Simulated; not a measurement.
Ca$_{3}$Mg under strains and displacements

Computed with DFT PBEsol, scalar-relativistic, plane waves, PAW.

Plane waves to 420 eV, a k mesh through Γ of 8×8×8 on the computed 4-atom cell and Gaussian smearing (0.10 eV); no spin polarisation.

Reference cell:

```
Ca Mg
1.0
     5.28881    0.00000    0.00000
     0.00000    5.28881    0.00000
     0.00000    0.00000    5.28881
Ca Mg
3 1
Direct
  0.50000 0.50000 0.00000
  0.50000 0.00000 0.50000
  0.00000 0.50000 0.50000
  0.00000 0.00000 0.00000
```

Each variant moves atoms of this cell by the vectors given, if any (Å), and then applies a symmetric strain (tensor components, Cartesian axes). The reference cell isn't relaxed at this level. Energies are per atom at zero smearing, counted from the lowest variant. Pressure is positive in compression.

1. strain (xx yy zz yz xz xy, %) -3.28 5.72 5.72 0.00 0.00 0.00; moves: Ca1 (-0.354, 0.000, 0.000); Ca2 (0.354, 0.000, 0.000)
2. no strain; moves: Ca1 (0.000, 0.375, 0.000)
3. strain (xx yy zz yz xz xy, %) 4.59 4.59 4.59 0.00 0.00 0.00
4. strain (xx yy zz yz xz xy, %) 0.02 0.02 0.02 0.00 0.00 0.00

| result | ΔE (meV/atom) | P (GPa) | largest force (eV/Å) |
| --- | --- | --- | --- |
| A | 0.0 | -0.99 | 0.00 |
| B | 87.0 | -1.89 | 0.64 |
| C | 33.9 | -0.71 | 0.73 |
| D | 66.8 | -2.82 | 0.00 |

**Question.** Which variant gave which result?

**Answer.** A is 4, B is 1, C is 2, D is 3. The pressure falls as the cell grows: from the smallest volume to the largest the variants are 2, 4, 1, 3.

Run times: 4 timed runs behind this (PBEsol single point; inputs of 4 atoms) took 22 to 96 s of wall time each, on one thread (processor not recorded). Launch command: `dft run input.yaml --threads 1 --pin off --max-ram 1331MiB --backend cpu --events-out ev --progress --plain --runs-dir out`. The program was a development build.
